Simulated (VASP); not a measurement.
Runs of VASP 6.6.1 on NaMgF3 (Neighborite). Symmetry: Pm-3m, No. 221, cubic system. Conventional cell: a = 3.944 Å, b = 3.944 Å, c = 3.944 Å, α = 90.00°, β = 90.00°, γ = 90.00°. Na (site symmetry m-3m) is surrounded by 12 F at 2.79 Å. Around Mg (site symmetry m-3m) lie 6 F at 1.97 Å. F (site symmetry 4/mmm) is surrounded by 2 Mg at 1.97 Å. 

| cell | gap on the mesh (eV) | pressure (GPa) |
| --- | --- | --- |
| Pm-3m, 12.27 Å³/atom | (c) | 0.0 |
| Pm-3m, 11.34 Å³/atom | (b) | (a) |
| Pm-3m, 10.71 Å³/atom | 6.69 | 13.1 |
| Pm-3m, 11.02 Å³/atom | 6.54 | 9.7 |

Alike in all rows: task single point; level PBE; potentials or basis VASP PAW PBE potentials, release 64 (Na_pv, Mg, F); no spin polarisation; k mesh 5 × 5 × 5; cutoff (eV) 520; smearing gaussian 0.01 eV.

Estimate the missing entries.

(a) 6.7; (b) 6.40; (c) 6.01.

Caveats: an odd mesh through Γ misses points on the zone boundary, where band edges often lie; the cell was measured hot, at 1273 K.

Run times: 4 timed runs behind this (PBE single point; inputs of 5 atoms) took 10 to 22 s of wall time each, on one MPI rank of Intel Xeon Platinum 8488C (Sapphire Rapids). Launch command: `mpirun -np 1 vasp_std > vasp.out`. The hosts were shared with other jobs.
